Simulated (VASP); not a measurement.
CuO (Tenorite):

```xyz
4
Lattice="2.3418 -1.7113 0.0000 2.3418 1.7113 0.0000 -0.8500 0.0000 5.0579" Properties=species:S:1:pos:R:3 pbc="T T T"
Cu    0.7459   -0.8557    2.5289
Cu    1.1709    0.8557    0.0000
O     1.7043    0.2793    3.7934
O     2.1293   -0.2793    1.2645
```

Program: VASP 6.6.1. Alike in all runs: potentials or basis VASP PAW PBE potentials, release 64 (Cu, O); no spin polarisation; cell as given; k mesh 10 × 10 × 5.

Question: Order these runs on this cell by their pressure, lowest first.
A. level PBE; cutoff (eV) 520; smearing gaussian 0.022 eV
B. level RPBE; cutoff (eV) 500; smearing gaussian 0.1 eV
C. level PBEsol; cutoff (eV) 520; smearing fermi-dirac 0.05 eV; ladder free
D. level revTPSS; cutoff (eV) 520; smearing fermi-dirac 0.05 eV

Answer: C (-2.1 GPa), D (1.9 GPa), A (6.3 GPa), B (11.8 GPa).

Caveats: the run has no spin polarisation; the PAW data sets were made with another functional, which shifts forces and pressure a little (some runs).

Not every run made on this cell is shown here.

Wall-clock times with 4 atoms in the input: PBEsol single point, 88 s; PBE single point, 97 s; RPBE single point, 3.3 min; revTPSS band structure, 4.9 min. They ran on one MPI rank of various AMD EPYC and Intel Xeon processors. This isn't a like-for-like benchmark. The hosts were shared, so the times are rough.
